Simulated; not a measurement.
A 14-atom cell of MgIn₂O₄ (Fd-3m) from a materials database, relaxed with r2SCAN in a PAW code: space group Fd-3m (No. 227), cubic; a = 8.944 Å in the conventional setting, 12.78 Å³ an atom. Around Mg lie 4 O at 2.03 Å; around In lie 6 O at 2.18 Å; around O lie 1 Mg at 2.03 Å and 3 In at 2.18 Å. The primitive cell holds 14 atoms in 178.88 Å³. No spin polarisation and no zero-point or thermal motion.

Computed values: HSE06 (4×4×4) gives a least gap of 3.54 eV, direct. In PBE's bands the lowest conduction level rises by 0.072 eV from Γ to the point 0.0702 1/Å along Γ–X; the direct gap at Γ is 2.04 eV. r2SCAN's ε∞ is 3.67.

At what wavelength does absorption set in by HSE06, excitons left aside?
λ = 1239.84 eV nm/E: 350 nm for the least gap. That lies in the ultraviolet, so by this gap the crystal is transparent to visible light.

Estimate the electron mass at Γ from the rise of PBE's conduction level.
A parabola gives m*/mₑ = (ħ²/2mₑ) k²/ΔE = 3.810 × 0.0702²/0.072 = 0.261. The band flattens away from Γ; with E(1 + E/E_g) = ħ²k²/2m* the mass at the edge is 0.261/(1 + 0.072/2.04) = 0.252 (1/E_g is only a rough value for the bending). It is PBE's mass, and a gap that is too small makes it too light.

What refractive index and reflectivity at normal incidence follow, below the gap and above the phonons?
n = √3.67 = 1.916; R = ((n − 1)/(n + 1))² = (0.916/2.916)² = 9.9 % a face.

No spin-orbit coupling is included; it can move band edges with weight on the heavy atoms by tenths of an eV.

The meshes of the hybrids are coarse, so their gaps aren't converged to the digits shown.

For a response run the program warns that the ground state's bands aren't all converged, so ε∞ carries an extra error.

Time and hardware: 5 timed runs behind this (inputs of 14 atoms) needed 6.6 to 74 s of wall time each (median 13 s), on one NVIDIA H100 GPU, with 2 threads of AMD EPYC 7R13 (Zen 3). For example: PBE band structure, 6.6 s; PBE relaxation, 10 s; r2SCAN relaxation, 13 s; HSE06 single point, 74 s. Each time covers all that its run computed. The hosts were shared with other jobs. The program was a development build.
